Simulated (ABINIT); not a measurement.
The system is ZrO2.

```xyz
3
Lattice="0.0000 2.5451 2.5451 2.5451 0.0000 2.5451 2.5451 2.5451 0.0000" Properties=species:S:1:pos:R:3 pbc="T T T"
Zr    0.0000    0.0000    0.0000
O     3.8176    3.8176    3.8176
O     1.2725    1.2725    1.2725
```

Measurements of this composition are mostly on another form, of space group No. 14.

Base run:

| Item | Value |
| --- | --- |
| Program | ABINIT 10.8.3 (patched build) |
| Functional | PBE |
| Potentials or basis | JTH PAW PBE v2.0 |
| Cutoff | 626 eV |
| k mesh | 9 × 9 × 9 |
| Occupations | fermi-dirac, width 0.05 eV |
| Spin | no spin polarisation |
| Hubbard terms | Zr d U = 4 eV |

Its results: band gap on the k mesh 4.12 eV, indirect (least direct gap 4.38 eV); pressure 8.1 GPa.

Problem. The run is repeated on the same cell with these changes: hubbard terms from Zr d U = 4 eV to Zr d U = 0 eV. What comes out?

Solution. Band gap on the k mesh 3.40 eV, indirect (least direct gap 3.89 eV); pressure 3.1 GPa.

Caveats: an odd mesh through Γ misses points on the zone boundary, where band edges often lie.

Of two timed runs behind this (PBE+U single point; inputs of 3 atoms), the shorter took 25 s of wall time and the longer 28 s, on one thread of AMD EPYC 7R43 (Zen 3). Launch command: `abinit run.abi > log 2>&1`. The hosts were shared with other jobs, which can slow a run.
